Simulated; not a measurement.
# YCo5: the cost of one run

Computed with an electronic-structure code (DFT PBE, scalar-relativistic, plane waves, PAW, unless a step's input says otherwise).

3 further runs of the same task are left out: 3 set aside as unsound or not needed.

## (1) The system as given

Symmetry: P6/mmm, No. 191, hexagonal system. Conventional cell: a = 4.918 Å, b = 4.918 Å, c = 3.950 Å, α = 90.00°, β = 90.00°, γ = 120.00°. Around Y (site symmetry 6/mmm) lie 18 Co at 2.84 to 3.15 Å. Around Co (site symmetry -6m2) lie 6 Co at 2.43 Å. Around Co (site symmetry mmm) lie 8 Co at 2.43 to 2.46 Å.

Structure file:

```xyz
6
Lattice="4.9184 0.0000 0.0000 -2.4592 4.2594 0.0000 0.0000 0.0000 3.9502" Properties=species:S:1:pos:R:3 pbc="T T T"
Y     0.0000    0.0000    0.0000
Co    0.0000    2.8396    0.0000
Co    2.4592    1.4198    0.0000
Co    2.4592    0.0000    1.9751
Co    1.2296    2.1297    1.9751
Co   -1.2296    2.1297    1.9751
```

This cell comes from an earlier session at PBE: 13.792 Å³/atom at -0.01 GPa, on a 10×10×10 mesh.

## (2) Ferrimagnetic, in the cell as typed

Contents of input.yaml:

```yaml
crystal:
  lattice:
    - [4.9183755156, 0.0, 0.0]
    - [-2.4591877578, 4.2594381418, 0.0]
    - [0.0, 0.0, 3.950182574]
  atoms:
    - { symbol: "Y", position: [0.0, 0.0, 0.0] }
    - { symbol: Co, position: [0.3333333333, 0.6666666667, 0.0], spin: 1.5 }
    - { symbol: Co, position: [0.6666666667, 0.3333333333, 0.0], spin: 1.5 }
    - { symbol: Co, position: [0.5, 0.0, 0.5], spin: -1.5 }
    - { symbol: Co, position: [0.5, 0.5, 0.5], spin: -1.5 }
    - { symbol: Co, position: [0.0, 0.5, 0.5], spin: -1.5 }
basis:
  ecutwfc: 420
  ecutrho_ratio: 4
kpoints:
  mp_grid: { grid: [10, 10, 10] }
hamiltonian:
  xc: pbe
scf:
  occupations: { method: gaussian, width: 0.05 }
  lower_state_search: "off"
output:
  forces: true
  stress: true
  eigenvalues: true
  populations: true
magnetization:
  spin_polarized: true
```

Started as:

```
dft run input.yaml --threads 2 --pin off --max-ram 5120MiB --backend cpu --events-out ev --progress --plain --runs-dir out
```

**Question.** How long does this run take on 2 threads of Intel Xeon Platinum 8259CL at 2.50GHz (Skylake/Cascade Lake), shared host, and how much memory does it need?

About 4.1 min, with a peak of 0.87 GiB.
